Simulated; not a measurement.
The cell is the one relaxed in the Materials Project (mp-24237), not relaxed further here; entries there can be hypothetical.

ScH₂: DFT, r2SCAN, PAW with the program's default frozen-core files, scalar-relativistic.

Command: `dft run input.yaml --threads 1 --pin off --max-ram 4096MiB --backend cpu --events-out ev --progress --plain --runs-dir out` The run took about 23 s on 1 thread of a shared machine.

```yaml
crystal:
  lattice:
    - [0.0, 2.3840871903, 2.3840871903]
    - [2.3840871903, 0.0, 2.3840871903]
    - [2.3840871903, 2.3840871903, 0.0]
  atoms:
    - { symbol: Sc, position: [0.0, 0.0, 0.0] }
    - { symbol: H, position: [0.25, 0.25, 0.25] }
    - { symbol: H, position: [0.75, 0.75, 0.75] }
kpoints:
  mp_grid: { grid: [12, 12, 12] }
  band_path:
    path:
      - [0.0, 0.0, 0.0]
      - [0.5, 0.0, 0.5]
      - [0.625, 0.25, 0.625]
      - [0.375, 0.375, 0.75]
      - [0.0, 0.0, 0.0]
      - [0.5, 0.5, 0.5]
      - [0.5, 0.25, 0.75]
      - [0.5, 0.0, 0.5]
    npoints: 14
scf:
  occupations: { method: fermi_dirac, width: 0.08 }
hamiltonian:
  xc: r2scan
  pseudopotentials: { kind: paw }
output:
  forces: true
  stress: true
  eigenvalues: true
  efg: { contact_densities: true }
  populations: true
  bader: true
  dos: { projected: true, de: 0.2, e_range: [-14, 8] }
  write_density: true
  write_potential: true
  elf: true
  volumetric_format: npy
```

Output:

```
Engine: dft
Pseudopotentials: kind: paw
Pseudopotential: Sc, paw, valence charge 11, recommended cutoff 500 eV (meta_gga)
Pseudopotential: H, paw, valence charge 1, recommended cutoff 500 eV (meta_gga)
Functional definition: r2SCAN
  parameter k0 = 0.174
  parameter k1 = 0.065
  parameter a1 = 4.9479
  exchange = r2scan_x(k0 = k0, k1 = k1, a1 = a1)
  correlation = r2scan_c
Crystal: 3 atoms, lattice volume = 27.102 Å³
Basis set: ecut = 500 eV, 701 PW (Γ), exchange–correlation on 100×100×100 points (64 copies of the dense FFT grid, shifted against one another)
Bands: 11, of which v1, the nominal top of the filled ones, is band 7 counted from 1 (6 counted from 0)
Symmetry: 48 space group operations
Space group: Fm-3m (ITA 225), of the structure as read, at distance tolerance 3.0e-5 Å
k-points: 72 of 1728
Non-local potential: Sc, projectors of the file, l = 0: 3, l = 1: 2, l = 2: 3, l = 3: 1
Non-local potential: H, projectors of the file, l = 0: 2, l = 1: 1
PAW form: soft (Blöchl's): semilocal exchange-correlation on the pseudo side does not see the compensation charge
PAW frozen core: Sc, regenerated for the run's functional (the file was generated under x = pbe(κ = 0.804, μ = 0.2195149727645171), c = pbe(β = 0.06672455060314922))
PAW one-centre angular grid: Sc, 590 points (default); XC on 160 Gauss nodes
PAW one-centre angular grid: H, 302 points (default); XC on 160 Gauss nodes
Initial density: superposition of atomic densities (neutral atoms: chi_scale 0, normalization atom), corrected by the library's trained network
Initial wavefunctions: pseudopotential atomic-orbital guess
Functional: x = r2scan, c = r2scan; τ floored in thin density (d = 2e-4 eV/Å³)
SCF iter   1: F=—  HF=-2174.724682 eV  |F-HF|=—  |Δ(HF+E_count)|=         —  Δρ=1.04e-2  dr2=2.63e-2  dr2_τ=1.16e-2  ethr=1.77e-3  ⟨swp⟩=4.2  Hψ=4189  notcnv=0
preconditioner: auto → none  [insulator: Δε(μ)=0.209 eV  Ē_g=8.002 eV  σ=0.080 eV  W_gap=0.55  n_scr=8 (ndim 8)  ℏωp=15.9 eV  f_vac=0.000  D(μ)=0.53/eV (n_scr^D=0)  ε∞_Penn≈5.0]
SCF iter   2: F=—  HF=-2174.756286 eV  |F-HF|=—  |Δ(HF+E_count)|=   3.16e-2  Δρ=2.95e-3  dr2=1.23e-3  dr2_τ=4.22e-4  ethr=2.03e-4  ⟨swp⟩=2.7  Hψ=2110  notcnv=0
SCF iter   3: F=—  HF=-2174.756706 eV  |F-HF|=—  |Δ(HF+E_count)|=   4.20e-4  Δρ=1.43e-3  dr2=2.56e-4  dr2_τ=3.24e-5  ethr=9.49e-6  ⟨swp⟩=2.2  Hψ=923  notcnv=0
SCF iter   4: F=—  HF=-2174.756911 eV  |F-HF|=—  |Δ(HF+E_count)|=   2.05e-4  Δρ=1.11e-4  dr2=1.53e-6  dr2_τ=2.18e-7  ethr=1.97e-6  ⟨swp⟩=2.0  Hψ=969  notcnv=0
SCF iter   5: F=—  HF=-2174.756912 eV  |F-HF|=—  |Δ(HF+E_count)|=   1.80e-6  Δρ=3.48e-5  dr2=2.31e-7  dr2_τ=1.08e-8  ethr=1.18e-8  ⟨swp⟩=2.7  Hψ=1198  notcnv=0
SCF iter   6: F=-2174.756913 eV  HF=-2174.756913 eV  |F-HF|=4.22e-9  |Δ(HF+E_count)|=   2.07e-7  Δρ=4.06e-6  dr2=2.93e-9  dr2_τ=1.63e-10  ethr=7.69e-10  ⟨swp⟩=8.2  Hψ=4799  notcnv=0
SCF 1 converged in 6 iterations: F = -2174.756913 eV  dr2 = 2.93e-9
  greatest PAW one-centre occupation: 0.998 electrons in one spin orbital (limit 2), on the Sc atom at site 0 (counted from 0), in its partial waves of l = 1
NSCF: frozen V_eff on 99 k-points
SCF converged after 6 iterations
Free energy (F): -2174.756913 eV
Harris-Foulkes:  -2174.756913 eV  (|F-HF|=4.22e-9)
Internal energy: -2174.744316 eV  (E = F + TS)
E sigma→0 (E₀):  -2174.750614 eV
Entropy (-TS):   -0.012596 eV (-4.199 meV/atom)
Fermi energy:    9.470149 eV
--- Per-component energies (eV) ---
  E_band       = -179.681216
  E_kinetic    = 291.521305
  E_local      = -838.726697  (includes V_loc(G=0)·N_el)
  E_nonlocal   = 82.990080
  E_hartree    = 283.210385
  E_xc         = -120.662751
  E_vxc        = -170.017775  (∫ρ·V_xc dr)
  E_paw        = -964.734438  (= ΣΔE_a)
  E_vpaw       = -122.339591  (= ΣTr[D̂ρ^β])
  E_aug_tail   = -0.000864  (compensation charges beyond the density's cutoff)
  E_vtau       = 10.470713  (kinetic-family band-sum trace: ∫τ·v_τ [+ j·A + Jᵃ·Aᵃ] dr)
  E_ewald      = -908.102844
  E_core_change = -0.238492  (= ΣΔE_core)
  E_smearing   = -0.012596  (= −TS)
  E_closure    = -0.000000  (closes the sum)
  Σ components = -2174.756913   (vs F -2174.756913, Δ=0.00e0)
--- Forces (eV/Å), atoms counted from 1 ---
  atom   1  Sc    -0.00000000     0.00000000     0.00000000
  atom   2  H     -0.00000000     0.00000000    -0.00000000
  atom   3  H      0.00000000     0.00000000     0.00000000
  max |Σ_I F_I| component: 7.23e-20 eV/Å
--- Stress (GPa, compression-positive) ---
       -0.309579       0.000000      -0.000000
        0.000000      -0.309579       0.000000
        0.000000       0.000000      -0.309579
  P = ⅓ Tr σ = -0.3096 GPa (-3.096 kbar)
--- PAW observables at the nuclei: V_zz in 10²¹ V/m², potentials from the cell's mean, atoms counted from 1 ---
  atom   1  Sc V_zz =    +0.000000   η = 0.0000   by run symmetry: forbidden
            electrostatic potential = -2367.492155 V   contact ρ = 48498.870008 e/Å³
  atom   2  H  V_zz =    +0.000000   η = 0.0000   by run symmetry: forbidden
            electrostatic potential = -44.183335 V   contact ρ = 2.987604 e/Å³
  atom   3  H  V_zz =    +0.000000   η = 0.0000   by run symmetry: forbidden
            electrostatic potential = -44.183335 V   contact ρ = 2.987604 e/Å³
--- Band table (eV; the first three rows and the last of 72) ---
  k-point 0: bands = ["-42.3027", "-19.7878", "-19.7878", "-19.7878", "-0.1158", "9.1930", "10.4966", "10.4966", "10.4966", "12.2767", "12.2767"]
  k-point 1: bands = ["-42.2997", "-19.8122", "-19.7907", "-19.7907", "0.0367", "8.2969", "10.5632", "10.5632", "11.5100", "12.2293", "12.2293"]
  k-point 2: bands = ["-42.2913", "-19.8782", "-19.7986", "-19.7986", "0.4736", "7.1346", "10.7131", "10.7131", "12.1563", "12.1563", "12.9620"]
  k-point 71: bands = ["-42.2417", "-20.0183", "-20.0183", "-19.9053", "4.3168", "4.3168", "8.4143", "11.5370", "13.1876", "14.2468", "14.2468"]
--- Löwdin populations: 3 sites ---
  site symbol       q [e]
     0     Sc     10.3577
     1      H      1.2897
     2      H      1.2897
  spilling = 0.004828 (of n_electrons = 13.000000)
--- Bader charges: 3 sites ---
  site symbol  charge [e]  shift [e]
     0     Sc      1.6459     0.0006
     1      H     -0.8229     0.0003
     2      H     -0.8229     0.0003
  estimated error of the sums over rays = 5.1e-4 e
```

populations.tsv:

```
# site	symbol	l	j	q
# orbitals = lowdin
# n_electrons = 13.000000
# spilling = 0.004828
0	Sc	0_3S	-	1.963093
0	Sc	0_4S	-	0.412248
0	Sc	1_3P	-	5.996218
0	Sc	2_3D	-	1.986175
1	H	0_1S	-	1.289750
2	H	0_1S	-	1.289750
```

bader_charges.tsv:

```
# site	symbol	x_ang	y_ang	z_ang	partial_charge_e	electrons	volume_ang3	relative_density_drop	shared_charge_e	partial_wave_shift_e
# quadrature_error_electrons = 5.1e-4
0	Sc	0.0000	0.0000	0.0000	1.64589	19.35411	10.74	-	1.64589	0.00058
1	H	1.1920	1.1920	1.1920	-0.82294	1.82294	8.18	-	-0.82294	0.00029
2	H	3.5761	3.5761	3.5761	-0.82293	1.82293	8.18	-	-0.82293	0.00029
```

Spin polarisation is left out, and whether a magnetic state lies lower isn't shown here.
